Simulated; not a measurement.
# B4C: the band gap up the ladder of functionals

An exercise on one series of results from a longer session: the logs are not shown, and one member is left open.

Program: an electronic-structure code. PAW datasets, plane waves. Calculated at 0 K for a non-magnetic cell.

## The system as given

The cell was relaxed beforehand with r2SCAN.

Space group Cm (No. 8), monoclinic; conventional cell a = 8.753 Å, b = 5.594 Å, c = 5.045 Å, β = 118.8°, 7.22 Å³ an atom. Around B lie 1 C at 1.66 Å and 5 B at 1.80–1.83 Å; around B lie 5 B at 1.74–1.80 Å and 1 C at 1.76 Å; around B lie 6 B at 1.74–1.83 Å; around B lie 2 C at 1.58–1.73 Å and 4 B at 1.76–1.79 Å; around B lie 1 C at 1.60 Å and 5 B at 1.75–1.80 Å.

As a file:

```cif
data_structure
_symmetry_space_group_name_H-M 'Cm'
_symmetry_Int_Tables_number 8
_cell_length_a 8.7528
_cell_length_b 5.5944
_cell_length_c 5.0450
_cell_angle_alpha 90.000
_cell_angle_beta 118.802
_cell_angle_gamma 90.000
_cell_volume 216.48
loop_
_atom_site_label
_atom_site_type_symbol
_atom_site_symmetry_multiplicity
_atom_site_Wyckoff_symbol
_atom_site_fract_x
_atom_site_fract_y
_atom_site_fract_z
_atom_site_occupancy
B1 B 2 a 0.49185 0.00000 0.83746 1
B2 B 4 b 0.66323 0.83906 0.48469 1
B3 B 4 b 0.33144 0.16244 0.50462 1
B4 B 2 a 0.30656 0.00000 0.18058 1
B5 B 2 a 0.69001 0.00000 0.81185 1
B6 B 4 b 0.55752 0.74569 0.69478 1
B7 B 4 b 0.43929 0.25675 0.29920 1
B8 B 2 a 0.00053 0.00000 0.98907 1
C1 C 2 a 0.50305 0.00000 0.17502 1
C2 C 2 a 0.12422 0.00000 0.88159 1
C3 C 2 a 0.87947 0.00000 0.10395 1
```

The first run:

Contents of input.yaml:

```yaml
crystal:
  lattice:
    - [4.3764072208, -2.7972202957, 7.96123e-05]
    - [4.3764072208, 2.7972202957, 7.96123e-05]
    - [-2.4306952081, 0.0, 4.4208445072]
  atoms:
    - { symbol: B, position: [0.5081479387, 0.5081479387, 0.1625351441] }
    - { symbol: B, position: [0.4977069072, 0.1758343493, 0.5153099539] }
    - { symbol: B, position: [0.5061174687, 0.8310063028, 0.4953846077] }
    - { symbol: B, position: [0.1758343493, 0.4977069072, 0.5153099539] }
    - { symbol: B, position: [0.8310063028, 0.5061174687, 0.4953846077] }
    - { symbol: B, position: [0.6934402154, 0.6934402154, 0.8194211924] }
    - { symbol: B, position: [0.3099905426, 0.3099905426, 0.1881529351] }
    - { symbol: B, position: [0.6967879268, 0.1881714572, 0.3052191527] }
    - { symbol: B, position: [0.3039546302, 0.8174568523, 0.7008021206] }
    - { symbol: B, position: [0.1881714572, 0.6967879268, 0.3052191527] }
    - { symbol: B, position: [0.8174568523, 0.3039546302, 0.7008021206] }
    - { symbol: B, position: [0.9994700873, 0.9994700873, 0.0109334478] }
    - { symbol: C, position: [0.4969512402, 0.4969512402, 0.8249783721] }
    - { symbol: C, position: [0.8757782165, 0.8757782165, 0.1184146105] }
    - { symbol: C, position: [0.1205347548, 0.1205347548, 0.8960493881] }
kpoints:
  mp_grid: { grid: [6, 6, 6] }
  band_path:
    path:
      - [[0.0, 0.0, 0.0], [-0.3830035171167, 0.3830035171167, 0.0]]
      - [[0.3830035171167, 0.6169964828833, -9.334885470018e-17], [0.5, 0.5, -9.334885470018e-17], [0.0, 0.0, 0.0], [0.5, 0.5, -0.5], [0.2718296818676, 0.7281703181324, -0.5]]
      - [[-0.2718296818676, 0.2718296818676, -0.5], [-1.544185838375e-21, -1.544185838375e-21, -0.5], [0.0, 0.0, 0.0]]
      - [[5.765695106883e-17, 0.5, -0.5], [0.0, 0.0, 0.0], [3.535416121091e-17, 0.5, -4.667442735009e-17]]
    npoints: 10
hamiltonian:
  xc: pbe
scf:
  occupations: { method: fermi_dirac, width: 0.02 }
  n_extra_bands: 7
output:
  forces: true
  stress: true
  eigenvalues: true
  write_density: true
  write_potential: true
  elf: true
  volumetric_format: npy
```

Steps of the session up to this table: PBE band path; r2SCAN at the same geometry; HSE06; PBE0.

One table of the session follows, with a row left open; its other results are not shown here.

```
 level  gap (eV)
   PBE      2.92
r2SCAN      3.22
 HSE06         ?
  PBE0      4.52
```

Q: Estimate the row for HSE06 from the others.

As computed: gap (eV): 3.80. In the column «gap (eV)» it lies between r2SCAN (3.22) and PBE0 (4.52).

Meshes: PBE 6×6×6, r2SCAN 6×6×6, HSE06 4×4×4, PBE0 4×4×4

Against HSE06, PBE is short by 0.88 eV, at 77 % of it, and r2SCAN 85 %. PBE0 lies 0.72 eV above HSE06, which differs from it by screening the long-range exchange.

To keep in mind: Warnings in the runs' records: stress scf threshold loose, stress exchange threshold loose.

Wall-clock times with 15 atoms in the input: PBE band structure, 15 s; r2SCAN single point, 23 s; HSE06 single point, 83 s; PBE0 single point, 2.8 min. They ran on one NVIDIA H100 GPU, with 2 threads of AMD EPYC 7R13 (Zen 3). This isn't a like-for-like benchmark. The hosts were shared, and the program was a development build.
